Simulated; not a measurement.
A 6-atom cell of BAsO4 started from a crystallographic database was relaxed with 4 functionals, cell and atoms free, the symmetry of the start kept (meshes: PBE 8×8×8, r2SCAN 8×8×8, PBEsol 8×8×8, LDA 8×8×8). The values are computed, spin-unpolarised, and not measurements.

The LDA result:
Space group I-4 (No. 82). a = 4.440 Å, b = 4.440 Å, c = 6.740 Å, α = 90.00°, β = 90.00°, γ = 90.00°

| atom | site | symmetry | x | y | z |
| --- | --- | --- | --- | --- | --- |
| B | 2c | -4.. | 0.0000 | 0.5000 | 0.2500 |
| As | 2a | -4.. | 0.0000 | 0.0000 | 0.0000 |
| O | 8g | 1 | 0.1631 | 0.2772 | 0.1328 |

Space group I-4 (No. 82), tetragonal; conventional cell a = 4.440 Å, c = 6.740 Å, 11.07 Å³ an atom. B is surrounded by 4 O at 1.46 Å; As is surrounded by 4 O at 1.69 Å; O is surrounded by 1 B at 1.46 Å and 1 As at 1.69 Å.

**Question.** Order the functionals by the relaxed volume, smallest first.
A. PBE
B. PBEsol
C. LDA
D. r2SCAN

**Answer.** C (11.07 Å³/atom), D (11.42 Å³/atom), B (11.54 Å³/atom), A (11.97 Å³/atom).

**Question.** What lattice does PBEsol give?

**Answer.** a = 4.513 Å, c = 6.797 Å; the volume differs by +4.2 % from LDA's. Around B lie 4 O at 1.47 Å; around As lie 4 O at 1.70 Å; around O lie 1 B at 1.47 Å and 1 As at 1.70 Å.

**Question.** What lattice does PBE give?

**Answer.** a = 4.574 Å, c = 6.866 Å; the volume differs by +8.1 % from LDA's. B is surrounded by 4 O at 1.48 Å; As is surrounded by 4 O at 1.71 Å; O is surrounded by 1 B at 1.48 Å and 1 As at 1.71 Å.

**Question.** Held at the r2SCAN cell, what mean stress do LDA and PBE find, and does its sign point to their own minimum?

**Answer.** Yes. LDA -2.53 GPa, and its relaxed volume is -3.1 % from r2SCAN's; PBE +6.64 GPa, and its relaxed volume is +4.8 % from r2SCAN's. Compression counts positive, so a positive stress asks for a larger cell.

Wall time of the runs with 6 atoms in the input: LDA single point, 5.1 s; PBE band structure, 7.2 s; PBEsol relaxation, 28 s; PBE relaxation, 40 s; LDA relaxation, 45 s; r2SCAN relaxation, 75 s. They ran on 2 threads of AMD EPYC 7R13 (Zen 3). Launch command: `dft run input.yaml --threads 2 --pin off --max-ram 20275MiB --backend cpu --events-out ev --progress --plain --runs-dir out`. The times give a sense of scale, and aren't a controlled comparison. The hosts were shared, so the times are rough. The program was a development build.
